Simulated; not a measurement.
A plane-wave DFT run (scalar-relativistic PAW potentials unless the input names others): input and command.

```yaml
crystal:
  lattice:
    - [5.1610457637, 0.0, 0.0]
    - [-2.5805228819, 4.4695967414, 0.0]
    - [0.0, 0.0, 5.6931918096]
  atoms:
    - { symbol: Si, position: [0.4661190445, 0.0, 0.6666666667] }
    - { symbol: Si, position: [0.0, 0.4661190445, 0.3333333333] }
    - { symbol: Si, position: [0.5338809555, 0.5338809555, 0.0] }
    - { symbol: O, position: [0.2739841229, 0.4101484779, 0.2202283379] }
    - { symbol: O, position: [0.5898515221, 0.863835645, 0.8868950046] }
    - { symbol: O, position: [0.136164355, 0.7260158771, 0.5535616712] }
    - { symbol: O, position: [0.4101484779, 0.2739841229, 0.7797716621] }
    - { symbol: O, position: [0.863835645, 0.5898515221, 0.1131049954] }
    - { symbol: O, position: [0.7260158771, 0.136164355, 0.4464383288] }
basis:
  ecutwfc: 420
kpoints:
  mp_grid: { grid: [6, 6, 4] }
hamiltonian:
  xc: pbe
  dispersion: d3bj
scf:
  occupations: { method: gaussian, width: 0.05 }
  convergence: { dr2_threshold: 0.0 }
  max_iter: 60
output:
  forces: true
  eigenvalues: true
  stress: true
```

```bash
dft run input.yaml --threads 2 --pin off --max-ram 5120MiB --backend cpu --events-out ev --progress --plain --runs-dir out
```

Question: Will this input run?

Answer: The program refuses it, because of an SCF threshold below what rounding errors let most runs reach (scf.convergence.dr2_threshold: not typed → 0.0). Without that key it is accepted.

Abridged log:
```
Error: invalid value for `scf.convergence.dr2_threshold`: must be finite and > 0; got 0 eV
```